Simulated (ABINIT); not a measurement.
TlCl:

```
Tl Cl
1.0
     0.00000    3.21955    3.21955
     3.21955    0.00000    3.21955
     3.21955    3.21955    0.00000
Tl Cl
1 1
Direct
  0.00000 0.00000 0.00000
  0.50000 0.50000 0.50000
```

The cell comes from a database or a generator and needn't be the stable form of this composition.

```yaml
Program: ABINIT 10.8.3 (patched build)
Task: relaxation of cell and atoms
Functional: PBE
Potentials_or_basis: JTH PAW PBE v2.0
Cutoff: 680 eV
k_mesh: 5 × 5 × 5
Occupations: fermi-dirac, width 0.05 eV
Spin: no spin polarisation
```

At the start: pressure 0.8 GPa; volume 33.37 Å³/atom.

Task: How do energy, volume and symmetry change on relaxing?

Result: Over 4 steps the energy falls by 3.5 meV/atom and the volume is 34.71 Å³/atom (+4.0 %); space group Fm-3m (No. 225, to 0.05 Å).

Step by step:
```csv
step,energy change (eV),largest force (eV/Å),pressure (GPa),volume (Å³)
1,0.0000,0.0000,0.84,66.74
2,-0.0009,0.0000,0.78,66.92
3,-0.0068,0.0000,0.08,69.15
4,-0.0069,0.0000,0.01,69.43
```

Final structure:
```cif
data_structure
_symmetry_space_group_name_H-M 'P 1'
_symmetry_Int_Tables_number 1
_cell_length_a 4.6133
_cell_length_b 4.6133
_cell_length_c 4.6133
_cell_angle_alpha 60.000
_cell_angle_beta 60.000
_cell_angle_gamma 60.000
_cell_volume 69.43
loop_
_atom_site_label
_atom_site_type_symbol
_atom_site_fract_x
_atom_site_fract_y
_atom_site_fract_z
_atom_site_occupancy
Tl1 Tl 0.00000 0.00000 0.00000 1
Cl1 Cl 0.50000 0.50000 0.50000 1
```

The PBE cell relaxation behind this (2 atoms in its input) needed 85 s of wall time on one thread of Arm Neoverse V1. The command was `abinit run.abi > log 2>&1`. The host was shared, so the time is rough.
